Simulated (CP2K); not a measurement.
Co under changes of volume

One of the cells (10.640 Å³/atom); the others are scaled copies at fixed shape and fractional positions:

```
Co
1.0
     2.47200    0.00000    0.00000
    -1.23600    2.14081    0.00000
     0.00000    0.00000    4.02114
Co
2
Direct
  0.66667 0.33333 0.75000
  0.33333 0.66667 0.25000
```

- Program: CP2K 2026.2
- Functional: PBE
- Potentials or basis: POTENTIAL_UZH Co GTH-PBE-q17; TZVP-MOLOPT-PBE-GTH basis
- Density cutoff: 11565 eV
- k mesh: 12 × 12 × 7
- Occupations: fermi-dirac, width 0.05 eV
- Spin: collinear spin, ferromagnetic start
- Starting moments: [2.0, 2.0] μB

```csv
volume (Å³/atom),energy over the lowest point (meV/atom),pressure (GPa),moment (μB per cell)
10.002,63.47,23.4,3.19
10.215,36.61,17.2,3.24
10.427,?,?,?
10.640,5.58,6.5,3.32
10.853,0.00,1.9,3.34
11.066,0.34,-2.2,3.36
11.279,5.97,-5.9,3.39
```

What does the run at 10.427 Å³/atom give?

Energy over the lowest point 17.58 meV/atom; pressure 11.6 GPa; moment 3.28 μB per cell.

Worked out: A Birch-Murnaghan fit of order 3 (a polynomial in V^(-2/3)) to the other rows has its minimum at 10.95 Å³/atom with B0 = V·E''(V) = 218 GPa and B' = 3.8 at fixed shape and positions, which overstates the stiffness. It gives 17.60 meV/atom at 10.427 Å³/atom, against the run's 17.58, and -dE/dV = 11.6 GPa, against 11.6. A parabola through the other rows of the moment, of slope 0.178 μB per Å³/atom there, gives 3.28 μB, against the run's 3.28.

Energies are extrapolated to zero smearing.

Caveats: the basis of atomic orbitals isn't converged, which shifts pressures, moduli and gaps.

Run times: 7 timed runs behind this (PBE single point; inputs of 2 atoms) took 3.3 to 5.5 min of wall time each (median 3.9 min), on one thread of Arm Neoverse V1. Launch command: `OMP_NUM_THREADS=1 cp2k.psmp -i co_eos.inp -o co_eos.out`. The hosts were shared with other jobs, which can slow a run.
